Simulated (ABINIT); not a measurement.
Input of an ABINIT 10.8.3 (patched build) run:

File run.abi:

```
ndtset 3

pp_dirpath "./"
pseudos "Pt.upf, Sn.upf"

acell 4.5247854711 4.5247854711 4.5247854711 Angstrom
rprim
     0.0000000000     0.7071067812     0.7071067812
     0.7071067812     0.0000000000     0.7071067812
     0.7071067812     0.7071067812     0.0000000000
ntypat 2
znucl 78 50
natom 3
typat 1 2 2
chkprim 0
chksymtnons 0
tolsym 1.0e-6
xred
            0.0            0.0            0.0
            3/4            3/4            3/4
            1/4            1/4            1/4

ecut 40.0
ecutsm 0.5

ngkpt 8 8 8
nshiftk 4
shiftk
     0.5000000000     0.5000000000     0.5000000000
     0.5000000000     0.0000000000     0.0000000000
     0.0000000000     0.5000000000     0.0000000000
     0.0000000000     0.0000000000     0.5000000000
istwfk *1

ixc 7

occopt 3
tsmear 0.136 eV

nstep 80

iomode 3
prteig 0
prtebands 0

nband1 28
tolvrs1 1.0e-12
prtden1 1
prtwf1 0
kptopt1 1

iscf2 -3
getden2 1
nband2 35
nbdbuf2 4
tolwfr2 1.0e-12
nstep2 120
prtden2 0
kptopt2 1

optdriver3 8
wfk_task3 "wfk_optics_fullbz"
getwfk3 2
nband3 31
kptopt3 1
prtevk3 1
inclvkb3 2
```

File optic.abi:

```
&FILES
 ddkfile_1 = 'runo_DS3_1_EVK.nc',
 ddkfile_2 = 'runo_DS3_2_EVK.nc',
 ddkfile_3 = 'runo_DS3_3_EVK.nc',
 wfkfile = 'runo_DS3_WFK.nc'
/
&PARAMETERS
 broadening = 0.005512,
 domega = 0.002,
 maxomega = 0.8,
 scissor = 0.000000,
 tolerance = 0.002
/
&COMPUTATIONS
 num_lin_comp = 1,
 lin_comp = 11,
 num_nonlin_comp = 0
/
```

Potentials or basis: PseudoDojo NC SR LDA v0.4.1 standard.

Command:

```sh
$ mpirun --bind-to none -np 4 abinit run.abi > log 2>&1
$ optic optic.abi > optic.log 2>&1
```

Q: Estimate the pressure.

A: 0.6 GPa.

Dielectric function (mean over the directions given):
```tsv
energy (eV)	real part	imaginary part
0.33	48.86	37.77
1.31	17.68	24.55
2.29	4.41	20.92
3.37	-1.20	11.91
4.35	0.69	8.60
5.44	-1.59	10.28
6.42	-3.94	5.36
7.51	-2.06	3.59
8.49	-2.07	2.52
9.58	-1.47	2.12
10.56	-1.25	1.49
11.65	-0.81	1.13
12.63	-0.55	1.01
13.71	-0.27	0.96
14.69	-0.30	0.87
15.78	-0.33	0.71
16.76	-0.20	0.56
17.85	-0.11	0.34
18.83	0.05	0.17
19.92	0.27	0.07
```

Caveat: the intraband (Drude) term is left out; spectra need much finer meshes, so this one isn't converged; independent-particle spectra lack excitons. Spin-orbit coupling is left out, which matters for the levels of Pt.

Run time: the ABINIT run behind this (3 atoms in its input) took 6.4 min (wall time) on 4 MPI ranks of Arm Neoverse V1. The host was shared with other jobs.
